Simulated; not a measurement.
**Ag2O: how well frozen cores do**

Does the method matter for Ag2O? The same cell, functional and mesh are run with LAPW, all electrons, PAW with frozen cores and datasets made for this crystal.

The COD entry's cell or inner coordinates are ideal or old and differ from later refinements, so a difference from it is no clean test against experiment.

Method: DFT PBE, scalar-relativistic.

**1. Starting point**

Symmetry: P-3m1, No. 164, trigonal system. Conventional cell: a = 3.072 Å, b = 3.072 Å, c = 4.941 Å, α = 90.00°, β = 90.00°, γ = 120.00°. Ag (site symmetry 3m) has 3 O at 2.16 Å as nearest neighbours. O (site symmetry -3m) has 6 Ag at 2.16 Å as nearest neighbours.

Coordinates:

```
Ag O
1.0
     3.07200    0.00000    0.00000
    -1.53600    2.66043    0.00000
     0.00000    0.00000    4.94100
Ag O
2 1
Direct
  0.33333 0.66667 0.25000
  0.66667 0.33333 0.75000
  0.00000 0.00000 0.00000
```

The cell comes from a crystallographic database entry that wasn't checked; take it as a given geometry, which may be far from equilibrium.

Atoms are numbered in the order of the input: Ag1, Ag2, O3.

**2. LAPW, all electrons**

Contents of input.yaml:

```yaml
crystal:
  lattice:
    - [3.0719999825, 0.0, 0.0]
    - [-1.5359999912, 2.6604300253, 0.0]
    - [0.0, 0.0, 4.941]
  atoms:
    - { symbol: Ag, position: [0.3333333333, 0.6666666667, 0.25] }
    - { symbol: Ag, position: [0.6666666667, 0.3333333333, 0.75] }
    - { symbol: O, position: [0.0, 0.0, 0.0] }
kpoints:
  mp_grid: { grid: [10, 10, 6] }
  band_path:
    path:
      - [0.0, 0.0, 0.0]
      - [0.5, 0.0, 0.0]
      - [0.3333333333, 0.3333333333, 0.0]
      - [0.0, 0.0, 0.0]
      - [0.0, 0.0, 0.5]
      - [0.5, 0.0, 0.5]
      - [0.3333333333, 0.3333333333, 0.5]
      - [0.0, 0.0, 0.5]
      - [0.5, 0.0, 0.5]
    npoints: 8
scf:
  occupations: { method: fermi_dirac, width: 0.03 }
hamiltonian:
  xc: pbe
  pseudopotentials: { kind: all_electron, lapw: { basis_error: 0.0005 } }
output:
  forces: true
  stress: true
  eigenvalues: true
  fatbands: true
  populations: true
  dos: { projected: true, de: 0.2, e_range: [-14, 8] }
```

What it wrote:

```text
Ag: projections on atomic orbitals take those of the free atom 1s2 2s2 2p6 3s2 3p6 3d10 4s2 4p6 4d10 5s1, of charge +0.00 (hamiltonian.pseudopotentials.projection_atoms)
O: projections on atomic orbitals take those of the free atom 1s2 2s2 2p4, of charge +0.00 (hamiltonian.pseudopotentials.projection_atoms)
LAPW: plane waves up to 10.144 Å⁻¹, error target 5.0e-4 eV per atom; small_component_spin mean_spin; O in spheres of 0.964 Å, 8 of its electrons in bands, Dirac shells []; Ag in spheres of 1.197 Å, 35 of its electrons in bands, Dirac shells []
Engine: dft
Pseudopotentials: kind: all_electron
Pseudopotential: Ag, LAPW, valence charge 35, Koelling and Harmon's equation, gaussian nucleus
Pseudopotential: O, LAPW, valence charge 8, Koelling and Harmon's equation, gaussian nucleus
Functional definition: PBE
  parameter kappa = 0.804
  parameter beta = 0.06672455060314922
  exchange = pbe_x(kappa = kappa, mu = beta*pi^2/3)
  correlation = pbe_c(beta = beta)
Crystal: 3 atoms, lattice volume = 40.382 Å³
Basis set: ecut = 392.0804369541178 eV, 699 PW (Γ), exchange–correlation at level 2
Bands: 47, of which v1, the nominal top of the filled ones, is band 39 counted from 1 (38 counted from 0)
Symmetry: 12 space group operations
Space group: P-3m1 (ITA 164), of the structure as read, at distance tolerance 3.4e-5 Å
k-points: 72 of 600
Non-local potential: Ag, projectors of the file, none
Non-local potential: O, projectors of the file, none
Initial density: superposition of atomic densities (chi_scale 0.1, normalization cell, long waves kept (reshape's long-wave potential 0.26 eV rms))
Initial wavefunctions: plane waves of lowest kinetic energy (no species holds an atomic orbital)
Functional: x = pbe(κ = 0.804, μ = 0.2195149727645171), c = pbe(β = 0.06672455060314922)
iter 1 solved again at ethr=6.03e-3 eV; its pass at ethr=1.00e-1 eV (dr2=4.70e0 eV) is discarded
SCF iter   1: F=—  HF=-291359.871982 eV  |F-HF|=—  |Δ(HF+E_count)|=         —  Δρ=9.31e-2  dr2=4.70e0  ethr=6.03e-3  ⟨swp⟩=2.0  Hψ=20444  notcnv=0
preconditioner: auto → LDOS  [metal: Δε(μ)=0.010 eV  Ē_g=14.702 eV  σ=0.030 eV  W_gap=0.09  n_scr=22 (ndim 8)  ℏωp=30.9 eV  f_vac=0.064  D(μ)=2.46/eV (n_scr^D=22)  β→1.0]
SCF iter   2: F=—  HF=-291358.269615 eV  |F-HF|=—  |Δ(HF+E_count)|=    1.60e0  Δρ=4.99e-2  dr2=2.31e0  ethr=6.03e-3  ⟨swp⟩=2.0  Hψ=9075  notcnv=0
SCF iter   3: F=—  HF=-291358.109450 eV  |F-HF|=—  |Δ(HF+E_count)|=   1.60e-1  Δρ=3.82e-2  dr2=1.08e0  ethr=2.97e-3  ⟨swp⟩=3.0  Hψ=10298  notcnv=0
iter 4 solved again at ethr=4.57e-5 eV; its pass at ethr=1.38e-3 eV (dr2=3.57e-2 eV) is discarded
SCF iter   4: F=—  HF=-291357.558366 eV  |F-HF|=—  |Δ(HF+E_count)|=   5.51e-1  Δρ=5.67e-3  dr2=3.60e-2  ethr=4.57e-5  ⟨swp⟩=2.0  Hψ=17520  notcnv=0
SCF iter   5: F=—  HF=-291357.554714 eV  |F-HF|=—  |Δ(HF+E_count)|=         —  Δρ=1.47e-3  dr2=5.53e-4  ethr=4.57e-5  ⟨swp⟩=2.0  Hψ=10297  notcnv=0
the basis was enlarged: its passes take 689.9 KiB over the memory plan, 1 of 1 planned eigensolver slots
SCF iter   6: F=—  HF=-291357.555113 eV  |F-HF|=—  |Δ(HF+E_count)|=   4.00e-4  Δρ=2.88e-4  dr2=2.93e-5  ethr=7.09e-7  ⟨swp⟩=2.4  Hψ=9775  notcnv=0
SCF iter   7: F=—  HF=-291357.555093 eV  |F-HF|=—  |Δ(HF+E_count)|=   2.04e-5  Δρ=8.30e-5  dr2=3.74e-6  ethr=3.76e-8  ⟨swp⟩=3.0  Hψ=10046  notcnv=0
SCF iter   8: F=—  HF=-291357.555092 eV  |F-HF|=—  |Δ(HF+E_count)|=   1.22e-6  Δρ=2.49e-5  dr2=1.35e-7  ethr=4.79e-9  ⟨swp⟩=2.1  Hψ=9756  notcnv=0
SCF iter   9: F=-291357.555092 eV  HF=-291357.555092 eV  |F-HF|=4.13e-9  |Δ(HF+E_count)|=   2.35e-7  Δρ=3.61e-6  dr2=3.65e-9  ethr=1.73e-10  ⟨swp⟩=3.0  Hψ=10468  notcnv=0
SCF 1 converged in 9 iterations: F = -291357.555092 eV  dr2 = 3.65e-9
NSCF: frozen V_eff on 65 k-points
SCF converged after 9 iterations
Free energy (F): -291357.555092 eV
Harris-Foulkes:  -291357.555092 eV  (|F-HF|=4.13e-9)
Internal energy: -291357.550618 eV  (E = F + TS)
E sigma→0 (E₀):  -291357.552855 eV
Entropy (-TS):   -0.004474 eV (-1.491 meV/atom)
Fermi energy:    16.843449 eV
--- Per-component energies (eV) ---
  E_band       = -14573.269363
  E_kinetic    = 304554.470269
  E_xc         = -8367.569610
  E_electrostatic = -587544.451277  (all electrons and nuclei)
  E_smearing   = -0.004474  (= −TS)
  E_closure    = 0.000000  (closes the sum)
  E_atoms      = -291348.072598  (free atoms, spherical and without spin; not in F)
  Σ components = -291357.555092   (vs F -291357.555092, Δ=0.00e0)
  Basis errors (estimates in eV, not in F): energy 2.0e-4 per atom: plane waves 1.8e-4 (9.9e-5 summed), levels above the bands 6.1e-225, relativity 2.1e-8, radial functions 2.0e-5, core shells 5.8e-8; eigenvalues (radial functions only) 2.8e-6; not estimated: angular momenta, meshes, grids; target (lapw.basis_error) 5.0e-4; muffin-tin radii O 0.964 Å, Ag 1.197 Å
--- Forces (eV/Å), atoms counted from 1 ---
  atom   1  Ag     0.00000000     0.00000000     3.46716311
  atom   2  Ag    -0.00000000    -0.00000000    -3.46716311
  atom   3  O      0.00000000     0.00000000     0.00000000
  max |Σ_I F_I| component: 9.25e-18 eV/Å
--- Stress (GPa, compression-positive) ---
       25.062304       0.000000       0.000000
        0.000000      25.062304       0.000000
        0.000000       0.000000      23.418683
  P = ⅓ Tr σ = 24.5144 GPa (245.144 kbar)
--- Band table (eV; the first three rows and the last of 72) ---
  k-point 0: bands = ["-536.3029", "-536.3029", "-536.2846", "-536.2846", "-536.2846", "-536.2846", "-489.2448", "-337.4658", "-337.4658", "-337.4658", "-337.4658", "-337.4597", "-337.4597", "-337.4449", "-337.4449", "-337.4449", "-337.4449", "-74.2764", "-74.2682", "-37.8409", "-37.7480", "-37.7417", "-37.7417", "-37.7276", "-37.7276", "-2.1473", "9.8619", "11.1417", "11.1417", "12.8207", "12.8993", "13.0957", "13.0957", "13.2738", "13.2738", "13.7611", "13.7611", "14.9029", "17.1097", "17.1097", "21.6718", "23.1572", "32.2105", "32.2105", "33.6972", "34.0612", "36.3375"]
  k-point 1: bands = ["-536.3029", "-536.3029", "-536.2846", "-536.2846", "-536.2846", "-536.2846", "-489.2448", "-337.4658", "-337.4658", "-337.4658", "-337.4658", "-337.4597", "-337.4597", "-337.4449", "-337.4449", "-337.4449", "-337.4449", "-74.2758", "-74.2687", "-37.8348", "-37.7543", "-37.7408", "-37.7408", "-37.7286", "-37.7286", "-2.1413", "9.7981", "11.1026", "11.1026", "12.7406", "12.9526", "13.0383", "13.0383", "13.3676", "13.3676", "13.8350", "13.8350", "15.2026", "17.0182", "17.0182", "20.3980", "24.6119", "32.3907", "32.3907", "32.8584", "34.2835", "36.2503"]
  k-point 2: bands = ["-536.3029", "-536.3029", "-536.2846", "-536.2846", "-536.2846", "-536.2846", "-489.2448", "-337.4658", "-337.4658", "-337.4658", "-337.4658", "-337.4597", "-337.4597", "-337.4449", "-337.4449", "-337.4449", "-337.4449", "-74.2743", "-74.2702", "-37.8180", "-37.7712", "-37.7382", "-37.7382", "-37.7312", "-37.7312", "-2.1293", "9.6780", "11.0319", "11.0319", "12.5343", "12.9233", "12.9233", "13.1637", "13.6189", "13.6189", "13.9226", "13.9226", "15.8787", "16.8252", "16.8252", "18.8953", "26.6446", "31.3012", "32.8219", "32.8219", "34.3250", "35.9538"]
  k-point 71: bands = ["-536.3029", "-536.3029", "-536.2846", "-536.2846", "-536.2846", "-536.2846", "-489.2448", "-337.4658", "-337.4658", "-337.4658", "-337.4658", "-337.4597", "-337.4597", "-337.4449", "-337.4449", "-337.4449", "-337.4449", "-74.2671", "-74.2671", "-37.8093", "-37.8085", "-37.7799", "-37.7770", "-37.7550", "-37.7550", "-1.6194", "10.0718", "10.2639", "10.7949", "12.7364", "12.9250", "13.0658", "13.3913", "13.8758", "14.0697", "14.6003", "15.1511", "15.3216", "16.2931", "20.5458", "21.9466", "24.4406", "25.0739", "26.2568", "27.7866", "32.1936", "32.7615"]
--- Löwdin populations: 3 sites ---
  site symbol       q [e]
     0     Ag     46.3845
     1     Ag     46.3845
     2      O      8.9919
  spilling = 0.002344 (of n_electrons = 102.000000)
```

Run time: 72 s. Hardware: 1 thread, shared host.

Read from it: pressure 24.51 GPa; no gap; largest force 3.467 eV/Å.

At the corners of the path (eV, zero at the Fermi level):

```csv
point,band 36,band 37,band 38,band 39,band 40,band 41,band 42
Γ,-3.08,-3.08,-1.94,0.27,0.27,4.83,6.31
M,-2.37,-1.98,-1.43,-0.61,3.01,3.98,7.78
K,-2.49,-1.78,-1.78,-0.04,5.65,5.65,5.80
Γ,-3.08,-3.08,-1.94,0.27,0.27,4.83,6.31
A,-2.94,-2.94,-0.45,-0.12,-0.12,1.26,11.22
L,-2.51,-2.42,-1.64,0.08,2.69,5.30,6.32
H,-2.09,-1.68,-1.68,-0.43,4.35,4.35,7.42
A,-2.94,-2.94,-0.45,-0.12,-0.12,1.26,11.22
L,-2.51,-2.42,-1.64,0.08,2.69,5.30,6.32
```

States per cell, counted by energy window (eV from the Fermi level, on a grid of 0.20 eV):

```
from  to  total  Ag 4d  O 2p  Ag 5s
  -8  -7   0.07   0.02  0.04   0.01
  -7  -6   3.83   1.59  1.85   0.35
  -6  -5   2.10   1.11  0.96   0.02
  -5  -4   2.99   2.87  0.02   0.06
  -4  -3   5.76   5.25  0.13   0.28
  -3  -2   6.13   5.76  0.21   0.09
  -2  -1   2.83   1.69  0.84   0.18
  -1   0   2.06   0.98  0.91   0.10
   0   1   0.86   0.33  0.39   0.10
   1   2   0.40   0.08  0.10   0.18
   2   3   0.60   0.07  0.09   0.33
   3   4   0.51   0.04  0.05   0.30
   4   5   0.49   0.02  0.05   0.26
```

**3. PAW with frozen cores**

Edit input.yaml of step 2 so:

```diff
@@ -27,3 +27,3 @@
   xc: pbe
-  pseudopotentials: { kind: all_electron, lapw: { basis_error: 0.0005 } }
+  pseudopotentials: { kind: paw }
 output:
@@ -32,4 +32,5 @@
   eigenvalues: true
-  fatbands: true
+  efg: { contact_densities: true }
   populations: true
+  bader: true
   dos: { projected: true, de: 0.2, e_range: [-14, 8] }
```

What it wrote:

```text
Ag: output.efg is read without spin–orbit coupling, which moves field gradients at and beside such atoms by some per cent and up to a factor of two; PAW files take it under magnetization.noncollinear and magnetization.spin_orbit
[... 1 set-up line as earlier in the session ...]
Pseudopotentials: kind: paw
Pseudopotential: Ag, paw, valence charge 19, recommended cutoff 420 eV (normal)
Pseudopotential: O, paw, valence charge 6, recommended cutoff 420 eV (normal)
[... 5 set-up lines as earlier in the session ...]
Crystal: 3 atoms, lattice volume = 40.382 Å³
Basis set: ecut = 420 eV, 785 PW (Γ), exchange–correlation on 48×48×72 points (8 copies of the dense FFT grid, shifted against one another)
Bands: 27, of which v1, the nominal top of the filled ones, is band 22 counted from 1 (21 counted from 0)
[... 2 set-up lines as earlier in the session ...]
k-points: 72 of 600
Non-local potential: Ag, projectors of the file, l = 0: 3, l = 1: 2, l = 2: 2, l = 3: 1
Non-local potential: O, projectors of the file, l = 0: 2, l = 1: 2, l = 2: 1
PAW form: soft (Blöchl's): semilocal exchange-correlation on the pseudo side does not see the compensation charge
PAW one-centre angular grid: Ag, 590 points (default); XC on 64 Gauss nodes
PAW one-centre angular grid: O, 110 points (default); XC on 64 Gauss nodes
Initial density: superposition of atomic densities (neutral atoms: chi_scale 0, normalization atom), corrected by the library's trained network
Initial wavefunctions: pseudopotential atomic-orbital guess
[... 1 set-up line as earlier in the session ...]
SCF iter   1: F=—  HF=-15745.113563 eV  |F-HF|=—  |Δ(HF+E_count)|=         —  Δρ=4.43e-3  dr2=8.15e-3  ethr=1.77e-3  ⟨swp⟩=5.5  Hψ=7211  notcnv=0
preconditioner: auto → Kerker (q_TF=auto, 2.768 Å⁻¹)  [metal: Δε(μ)=0.054 eV  Ē_g=12.076 eV  σ=0.030 eV  W_gap=0.38  n_scr=22 (ndim 8)  ℏωp=30.9 eV  f_vac=0.000  D(μ)=1.24/eV (n_scr^D=2)]
SCF iter   2: F=—  HF=-15745.113740 eV  |F-HF|=—  |Δ(HF+E_count)|=   1.77e-4  Δρ=2.47e-3  dr2=3.50e-3  ethr=1.85e-5  ⟨swp⟩=1.7  Hψ=2624  notcnv=0  defer=13
SCF iter   3: F=—  HF=-15745.113305 eV  |F-HF|=—  |Δ(HF+E_count)|=   4.36e-4  Δρ=5.12e-4  dr2=1.63e-4  ethr=7.96e-6  ⟨swp⟩=2.6  Hψ=2812  notcnv=0  defer=13
SCF iter   4: F=—  HF=-15745.113270 eV  |F-HF|=—  |Δ(HF+E_count)|=   3.50e-5  Δρ=1.75e-4  dr2=1.30e-5  ethr=3.70e-7  ⟨swp⟩=2.2  Hψ=2767  notcnv=0  defer=13
SCF iter   5: F=—  HF=-15745.113262 eV  |F-HF|=—  |Δ(HF+E_count)|=   7.56e-6  Δρ=5.39e-5  dr2=1.41e-6  ethr=2.94e-8  ⟨swp⟩=2.2  Hψ=2882  notcnv=0  defer=13
SCF iter   6: F=—  HF=-15745.113262 eV  |F-HF|=—  |Δ(HF+E_count)|=   4.81e-8  Δρ=1.55e-5  dr2=1.11e-7  ethr=3.21e-9  ⟨swp⟩=2.3  Hψ=2792  notcnv=0  defer=13
SCF iter   7: F=-15745.113262 eV  HF=-15745.113262 eV  |F-HF|=6.58e-9  |Δ(HF+E_count)|=   1.40e-8  Δρ=6.57e-6  dr2=1.39e-8  ethr=2.27e-10  ⟨swp⟩=5.8  Hψ=6867  notcnv=0
SCF 1 converged in 7 iterations: F = -15745.113262 eV  dr2 = 1.39e-8
NSCF: frozen V_eff on 65 k-points
SCF converged after 7 iterations
Free energy (F): -15745.113262 eV
Harris-Foulkes:  -15745.113262 eV  (|F-HF|=6.58e-9)
Internal energy: -15745.108794 eV  (E = F + TS)
E sigma→0 (E₀):  -15745.111028 eV
Entropy (-TS):   -0.004468 eV (-1.489 meV/atom)
Fermi energy:    15.614194 eV
--- Per-component energies (eV) ---
  E_band       = -464.179287
  E_kinetic    = 1233.086240
  E_local      = -4841.527517  (includes V_loc(G=0)·N_el)
  E_nonlocal   = 212.297433
  E_hartree    = 2177.949455
  E_xc         = -443.289385
  E_vxc        = -563.794637  (∫ρ·V_xc dr)
  E_paw        = -7963.469188  (= ΣΔE_a)
  E_vpaw       = -860.134048  (= ΣTr[D̂ρ^β])
  E_aug_tail   = 0.002878  (compensation charges beyond the density's cutoff)
  E_ewald      = -6120.158711
  E_smearing   = -0.004468  (= −TS)
  E_closure    = 0.000000  (closes the sum)
  Σ components = -15745.113262   (vs F -15745.113262, Δ=0.00e0)
--- Forces (eV/Å), atoms counted from 1 ---
  atom   1  Ag     0.00000000     0.00000000     3.46361722
  atom   2  Ag    -0.00000000    -0.00000000    -3.46361722
  atom   3  O      0.00000000    -0.00000000    -0.00000000
  max |Σ_I F_I| component: 8.88e-16 eV/Å
--- Stress (GPa, compression-positive) ---
       25.018749       0.000000       0.000000
        0.000000      25.018749       0.000000
        0.000000       0.000000      23.379374
  P = ⅓ Tr σ = 24.4723 GPa (244.723 kbar)
--- PAW observables at the nuclei: V_zz in 10²¹ V/m², potentials from the cell's mean, atoms counted from 1 ---
  atom   1  Ag V_zz =    +1.470462   η = 0.0000   by run symmetry: allowed
            electrostatic potential = -7482.194947 V   contact ρ = 948385.110276 e/Å³
  atom   2  Ag V_zz =    +1.470462   η = 0.0000   by run symmetry: allowed
            electrostatic potential = -7482.194947 V   contact ρ = 948385.110276 e/Å³
  atom   3  O  V_zz =    +0.915783   η = 0.0000   by run symmetry: allowed
            electrostatic potential = -630.721875 V   contact ρ = 2160.899569 e/Å³
--- Band table (eV; the first three rows and the last of 72) ---
  k-point 0: bands = ["-75.4980", "-75.4898", "-39.0674", "-38.9745", "-38.9663", "-38.9663", "-38.9522", "-38.9522", "-3.3793", "8.6315", "9.9119", "9.9119", "11.5896", "11.6705", "11.8685", "11.8685", "12.0457", "12.0457", "12.5320", "12.5320", "13.6728", "15.8805", "15.8805", "20.4422", "21.9280", "30.9874", "30.9874"]
  k-point 1: bands = ["-75.4974", "-75.4903", "-39.0613", "-38.9807", "-38.9653", "-38.9653", "-38.9532", "-38.9532", "-3.3734", "8.5677", "9.8727", "9.8727", "11.5105", "11.7235", "11.8110", "11.8110", "12.1396", "12.1396", "12.6060", "12.6060", "13.9723", "15.7893", "15.7893", "19.1683", "23.3835", "31.1678", "31.1678"]
  k-point 2: bands = ["-75.4959", "-75.4918", "-39.0445", "-38.9977", "-38.9628", "-38.9628", "-38.9558", "-38.9558", "-3.3613", "8.4474", "9.8019", "9.8019", "11.3049", "11.6958", "11.6958", "11.9345", "12.3909", "12.3909", "12.6937", "12.6937", "14.6479", "15.5965", "15.5965", "17.6654", "25.4175", "30.0713", "31.5996"]
  k-point 71: bands = ["-75.4887", "-75.4887", "-39.0349", "-39.0341", "-39.0046", "-39.0017", "-38.9803", "-38.9803", "-2.8509", "8.8403", "9.0326", "9.5637", "11.5075", "11.6967", "11.8374", "12.1633", "12.6470", "12.8407", "13.3714", "13.9221", "14.0926", "15.0641", "19.3160", "20.7169", "23.2103", "23.8444", "25.0287"]
--- Löwdin populations: 3 sites ---
  site symbol       q [e]
     0     Ag     18.3805
     1     Ag     18.3805
     2      O      6.9873
  spilling = 0.005719 (of n_electrons = 44.000000)
--- Bader charges: 3 sites ---
  site symbol  charge [e]  shift [e]
     0     Ag      0.4761     0.0015
     1     Ag      0.4761     0.0015
     2      O     -0.9522     0.0031
  estimated error of the sums over rays = 4.0e-4 e
```

Run time: 23 s. Hardware: 1 thread, shared host.

Result: pressure 24.47 GPa; no gap; largest force 3.464 eV/Å; Vzz Ag1 1.47 (η = 0.00), O3 0.92 (η = 0.00) (10²¹ V/m²).

```csv
atom,Bader charge (e),basin volume (Å³)
Ag1,+0.48,15.94
O3,-0.95,8.50
```

**4. Datasets made for this crystal**

Edit input.yaml of step 3 so:

```diff
@@ -27,3 +27,3 @@
   xc: pbe
-  pseudopotentials: { kind: paw }
+  pseudopotentials: { kind: all_electron, datasets: crystal }
 output:
@@ -33,4 +33 @@
   efg: { contact_densities: true }
-  populations: true
-  bader: true
-  dos: { projected: true, de: 0.2, e_range: [-14, 8] }
```

What it wrote (excerpt; [...] marks lines left out):

```text
[...]
Ag: output.efg is read without spin–orbit coupling, which moves field gradients at and beside such atoms by some per cent and up to a factor of two; PAW files take it under magnetization.noncollinear and magnetization.spin_orbit
[...]
[... 1 set-up line as earlier in the session ...]
Pseudopotential: Ag, paw, valence charge 19, recommended cutoff 400 eV (normal), Koelling and Harmon's equation, gaussian nucleus
Pseudopotential: O, paw, valence charge 6, recommended cutoff 400 eV (normal), Koelling and Harmon's equation, gaussian nucleus
[... 1 set-up line as earlier in the session ...]
[...]
Crystal: 3 atoms, lattice volume = 40.382 Å³
Basis set: ecut = 400 eV, 713 PW (Γ), exchange–correlation on 48×48×72 points (8 copies of the dense FFT grid, shifted against one another)
Bands: 18, of which v1, the nominal top of the filled ones, is band 14 counted from 1 (13 counted from 0)
[... 1 set-up line as earlier in the session ...]
[...]
        0.000000      25.066291       0.000000
        0.000000       0.000000      23.422648
  P = ⅓ Tr σ = 24.5184 GPa (245.184 kbar)
  It holds what live shells' own plane waves past their cutoff add
--- PAW observables at the nuclei: V_zz in 10²¹ V/m², potentials from the cell's mean, atoms counted from 1 ---
  atom   1  Ag V_zz =    +1.470971   η = 0.0000   by run symmetry: allowed
            electrostatic potential = -7482.109272 V   contact ρ = 948387.583604 e/Å³
  atom   2  Ag V_zz =    +1.470971   η = 0.0000   by run symmetry: allowed
            electrostatic potential = -7482.109272 V   contact ρ = 948387.583604 e/Å³
  atom   3  O  V_zz =    +0.915052   η = 0.0000   by run symmetry: allowed
            electrostatic potential = -630.741197 V   contact ρ = 2161.428547 e/Å³
--- Band table (eV; the first three rows and the last of 72) ---
  k-point 0: bands = ["-2.1472", "9.8619", "11.1417", "11.1417", "12.8207", "12.8993", "13.0957", "13.0957", "13.2738", "13.2738", "13.7611", "13.7611", "14.9029", "17.1097", "17.1097", "21.6718"]
[...]
```

Wall time 24 s (1 thread, shared host).

This run gives: pressure 24.52 GPa; no gap; largest force 3.468 eV/Å; Vzz Ag1 1.47 (η = 0.00), O3 0.92 (η = 0.00) (10²¹ V/m²).

```csv
atom,contact density (e/Å³)
Ag1,948387.6
O3,2161.429
```

**5. The methods compared**

| method | pressure (GPa) | largest force (eV/Å) | Vzz Ag1 (10²¹ V/m²) | Vzz O3 (10²¹ V/m²) | SCF cycles, all passes |
| --- | --- | --- | --- | --- | --- |
| LAPW | 24.51 | 3.467 | – | – | 9 |
| PAW | 24.47 | 3.464 | 1.47 | 0.92 | 7 |
| crystal datasets | 24.52 | 3.468 | 1.47 | 0.92 | 11 |

**6. What came out**

| quantity | value |
| --- | --- |
| pressure | LAPW 24.51, PAW 24.47, crystal datasets 24.52 GPa |
| gap (LAPW) | none |
| largest force | LAPW 3.467, PAW 3.464, crystal datasets 3.468 eV/Å |
| Bader charges (PAW) | Ag1 +0.48, O3 -0.95 e |

In words: The pressure of 24.5 GPa pushes the cell to expand, with the atoms held in place. There is no gap at this level; the crystal is a metal here. Within 0.3 eV of the Fermi level the largest projected share is O 2p (51 %). The projection holds only the free atom's occupied shells (Ag 5s, Ag 4d, O 2p in this range). The field gradient at Ag1, the largest by crystal datasets, is 1.47 by PAW and 1.47 by crystal datasets (10²¹ V/m²), within 5 %. Spin–orbit coupling is left out, which moves gradients at and beside heavy atoms by some per cent and at worst by a factor of two. PAW lies -0.04 GPa from LAPW in pressure. The forces differ by at most 4 meV/Å in a component, on a largest force of 3.467 eV/Å. The price, with the outputs that each input asks for: 72 s for LAPW against 23 s for PAW, about 3 to one.
